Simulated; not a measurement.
## BAs: moving As off its site

BAs, F-43m, a = 4.777 Å (as given, not relaxed at this level: 0.6 GPa). The program: r2SCAN, PAW, 500 eV, Γ-centred 10×10×10 mesh on 2 atoms, Gaussian smearing 0.05 eV; no spin polarisation.

```
B As
1.0
     0.00000    2.38850    2.38850
     2.38850    0.00000    2.38850
     2.38850    2.38850    0.00000
B As
1 1
Direct
  0.00000 0.00000 0.00000
  0.75000 0.75000 0.75000
```

Atom 2 (As) moves by x along the unit vector (0.577, 0.577, 0.577), with its periodic images; all else is held. y is the free energy of the cell over the start, F the force along the path summed over the moved atoms.

```
 x (Å) y (meV) F (eV/Å)
-0.200        ?         ?
-0.150    161.6      1.94
-0.100     76.3      1.44
-0.050     20.2      0.78
 0.000      0.0      0.00
 0.050     22.4     -0.92
 0.100     94.4     -1.98
 0.150    223.3     -3.20
 0.175    311.5     -3.87
 0.200    416.9     -4.58
```

Problem. Fit y = c2 x² + c3 x³ + c4 x⁴ to the energies of the other rows, give the force constant, and predict energy and force of the missing row.

Solution. Least squares on the rows shown. y = 8506.1 x² + 9138.7 x³ + 2192.2 x⁴. The force constant is 2 c2 = 17.0 eV/Å² (for all images moving together, not for a lone atom). With two atoms in a cubic cell this is the optical mode at Γ without the LO field: ω = 521.5 √(2 c2/μ) = 700 cm⁻¹ for μ = 9.45 u. The force −dy/dx at the missing row is 2.38 eV/Å (computed 2.33). At x = -0.200 the fit asked for gives 270.6 meV. The run gave 269.0 meV, so the fit is 1.6 meV too high, a small miss on the scale of the series.

Cost: 10 of the runs behind this (r2SCAN single point; inputs of 2 atoms) needed 14 to 20 s of wall time each (median 16 s), on one thread of Intel Xeon at 2.5 GHz (Skylake/Cascade Lake). Launch command: `dft run input.yaml --threads 1 --pin off --max-ram 2560MiB --backend cpu --events-out ev --progress --plain --runs-dir out`. The hosts were shared, and the program was a development build.
